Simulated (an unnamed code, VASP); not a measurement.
## One calculation of CdO (Monteponite), two programs

```xyz
2
Lattice="0.0000 2.3495 2.3495 2.3495 0.0000 2.3495 2.3495 2.3495 0.0000" Properties=species:S:1:pos:R:3 pbc="T T T"
Cd    0.0000    0.0000    0.0000
O     2.3495    2.3495    2.3495
```

Alike in both runs: task band structure; functional r2SCAN50; k mesh 5 × 5 × 5; occupations fermi-dirac, width 0.05 eV; no spin polarisation.

|  | VASP | unnamed code |
| --- | --- | --- |
| version | VASP 6.6.1 | unnamed code |
| potentials or method | VASP PAW PBE potentials, release 64 (Cd, O) | unnamed-code PAW |
| plane-wave cutoff (eV) | 520 | 500 |
| valence electrons in the cell | 18 | 26 |

|  | VASP | unnamed code | unnamed code less VASP |
| --- | --- | --- | --- |
| gap on the k mesh at the Fermi level (eV) | 4.15 | 4.21 | +0.054 |
| least direct gap on the mesh (eV) | 5.42 | 5.49 | +0.069 |
| gap along the band path (eV) | 4.03 | 4.08 | +0.041 |
| pressure (GPa) | -3.4 | -5.2 | -1.82 |

The two sets of potentials don't hold the same shells in valence.

Caveats: the k mesh is coarse (spacing up to 0.46 Å⁻¹), so the values aren't converged, least of all with exact exchange; the PAW data sets were made with another functional, which shifts forces and pressure a little (VASP); the mesh misses the band edges, which the band path finds closer together (VASP); the k mesh misses the band edges, so the gap on the mesh is wider than the one along the path (unnamed code); the pressure holds a Pulay correction of +0.5 GPa for the finite cutoff (unnamed code); the PAW data sets come from PBE, with cores solved anew for the run's functional, which leaves a small shift of forces and pressure (unnamed code); the thresholds are loose for stress (unnamed code).

Run times:

- unnamed code: 57 s of wall time on 2 threads of an AMD EPYC 9R14 (Zen 4), started by `dft run input.yaml --threads 2 --pin off --max-ram 5632MiB --backend cpu --events-out ev --progress --plain --runs-dir out`.

Each run was timed once on a host shared with other jobs, which can slow it. A run may also have computed things that aren't shown. The unnamed code was a development build. These times show the scale of the cost.
